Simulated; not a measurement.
# TlPd3: properties at the relaxed cell

One table from this session's results is given with a row withheld; the runs are named, their logs left out.

Method: DFT PBE, scalar-relativistic, plane waves, PAW.

## Starting point

The structure is tetragonal, space group I4/mmm (No. 139). Conventional cell: a = 4.211 Å, b = 4.211 Å, c = 7.673 Å, α = 90.00°, β = 90.00°, γ = 90.00°. Around Tl (site symmetry 4/mmm) lie 12 Pd at 2.85 to 2.98 Å. Around Pd (site symmetry -4m2) lie 4 Tl at 2.85 Å and 8 Pd at 2.85 to 2.98 Å. Around Pd (site symmetry 4/mmm) lie 8 Pd at 2.85 Å and 4 Tl at 2.98 Å.

Coordinates:

```cif
data_structure
_symmetry_space_group_name_H-M 'I4/mmm'
_symmetry_Int_Tables_number 139
_cell_length_a 4.2108
_cell_length_b 4.2108
_cell_length_c 7.6731
_cell_angle_alpha 90.000
_cell_angle_beta 90.000
_cell_angle_gamma 90.000
_cell_volume 136.05
loop_
_atom_site_label
_atom_site_type_symbol
_atom_site_symmetry_multiplicity
_atom_site_Wyckoff_symbol
_atom_site_fract_x
_atom_site_fract_y
_atom_site_fract_z
_atom_site_occupancy
Tl1 Tl 2 a 0.00000 0.00000 0.00000 1
Pd1 Pd 4 d 0.00000 0.50000 0.25000 1
Pd2 Pd 2 b 0.50000 0.50000 0.00000 1
```

This cell was relaxed beforehand with the same method: volume 17.01 Å³/atom, gap on the mesh none (metal).

The first run:

input.yaml reads:

```yaml
crystal:
  lattice:
    - [-2.0841549213, 2.0841549213, 3.7977840113]
    - [2.0841549213, -2.0841549213, 3.7977840113]
    - [2.0841549213, 2.0841549213, -3.7977840113]
  atoms:
    - { symbol: Tl, position: [0.0, 0.0, 0.0] }
    - { symbol: Pd, position: [0.75, 0.25, 0.5] }
    - { symbol: Pd, position: [0.25, 0.75, 0.5] }
    - { symbol: Pd, position: [0.5, 0.5, 0.0] }
basis:
  ecutwfc: 420
kpoints:
  mp_grid: { grid: [14, 14, 14] }
hamiltonian:
  xc: pbe
scf:
  occupations: { method: gaussian, width: 0.1 }
output:
  forces: true
  stress: true
  eigenvalues: true
relax:
  adjacent_minimum: "off"
  f_tol: 0.01
  max_steps: 30
  cell: { stress_tol: 0.1, fix: [volume] }
```

Run with:

```console
> dft run input.yaml --threads 1 --pin off --max-ram 2560MiB --backend cpu --events-out ev --progress --plain --runs-dir out
```

Among the steps run: Point at V/V0 = 0.97; The cell scaled to 1.03 of its volume; The cell scaled to 0.94 of its volume; Volume × 1.06; The cell scaled to 0.91 of its volume; The cell scaled to 1.10 of its volume; Volume × 0.88.

One of the session's tables, all rows but one given; the rest of the session is left out.

It belongs to the step «Energy against volume». 

| volume (Å³/atom) | energy above the lowest point (meV/atom) | pressure (GPa) |
| --- | --- | --- |
| 14.966 | 135.2 | 24.42 |
| 15.476 | ? | ? |
| 15.986 | 29.2 | 9.84 |
| 16.496 | 6.8 | 4.43 |
| 17.007 | 0.0 | -0.01 |
| 17.517 | 6.1 | -3.66 |
| 18.027 | 22.7 | -6.64 |
| 18.707 | 57.8 | -9.76 |

Estimate the missing values for volume (Å³/atom) = 15.476.

Worked estimate for «energy above the lowest point (meV/atom)». A straight line through the neighbours (14.966, 135.2) and (15.986, 29.2) gives 135.2 + (29.2 − 135.2) × (15.476 − 14.966) / (15.986 − 14.966) = 82.2; a parabola fitted to 3 rows on both sides gives 72.0.

**Answer.** energy above the lowest point (meV/atom): 70.6; pressure (GPa): 16.43. In «energy above the lowest point (meV/atom)» the line misses by +11.6 and the parabola by +1.4.

Wall time of the runs with 4 atoms in the input, where recorded: PBE fixed-volume relaxation (7 runs), 85 s to 2.9 min each; PBE cell relaxation, 2.8 min. They ran on one thread of Arm Neoverse V1. This isn't a like-for-like benchmark. The hosts were shared with other jobs. The program was a development build.
